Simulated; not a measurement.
**Calculated 35Cl nuclear quadrupole resonance for P₃Pb₅ClO₁₂**

Cell: a COD entry, taken as it stands.

Space group P6_3/m (No. 176); a = 9.9764, c = 7.3511 Å, γ = 120.00°.

| site | Wyckoff | site symmetry | x | y | z |
| --- | --- | --- | --- | --- | --- |
| P | 6h | m.. | 0.4104 | 0.3787 | 0.2500 |
| Pb7 | 4f | 3.. | 0.3333 | 0.6667 | 0.0048 |
| Pb11 | 6h | m.. | 0.2543 | 0.0054 | 0.2500 |
| Cl | 2b | -3.. | 0.0000 | 0.0000 | 0.0000 |
| O19 | 6h | m.. | 0.3430 | 0.4900 | 0.2500 |
| O25 | 6h | m.. | 0.5900 | 0.4750 | 0.2500 |
| O31 | 12i | 1 | 0.3590 | 0.2740 | 0.0840 |

One atom of each set is listed.

Method: Kohn–Sham DFT, PBE, plane waves and PAW, scalar-relativistic, 420 eV cutoff, Γ-centred 3×3×3 k-points, Fermi–Dirac smearing 0.02 eV.

35Cl: I = 3/2, Q = -81.12 mb (year-2017 value). Static lattice, zero field.

(1) Predict the zero-field 35Cl lines of each site.

(2) And for Cl-37 (I = 3/2, Q = -63.93 mb) on Cl?

## Answers

(1) For I = 3/2 there is one line, ν = (|C_Q|/2)(1 + η²/3)^½.

```
site  atoms  V_zz (10²¹ V/m²)  C_Q (MHz)     η  line frequencies (MHz)
  Cl      2              2.08      -4.07  0.00                    2.04
```

(2) C_Q scales with Q to -3.21 MHz, with lines at 1.60 MHz.

An axis of threefold or higher order runs through Cl, so V_zz lies along it and η is zero.

The calculated pressure of 6 GPa (PBE) comes partly from the unrelaxed atoms: it is 2.9 GPa once they are relaxed in the same cell. The largest force is 1.8 eV/Å, so the atoms aren't at the calculated equilibrium and relaxing them would move these values. Without spin–orbit coupling the gradients at and beside Pb can be off by some per cent, at some sites by more.

Of two timed runs behind this (inputs of 42 atoms), the shorter took 2 min of wall time and the longer 9.4 min, on one thread of Arm Neoverse V1. Launch command: `dft run input.yaml --threads 1 --pin off --max-ram 3072MiB --backend cpu --events-out ev --progress --plain --runs-dir out`. The hosts were shared, and the program was a development build.
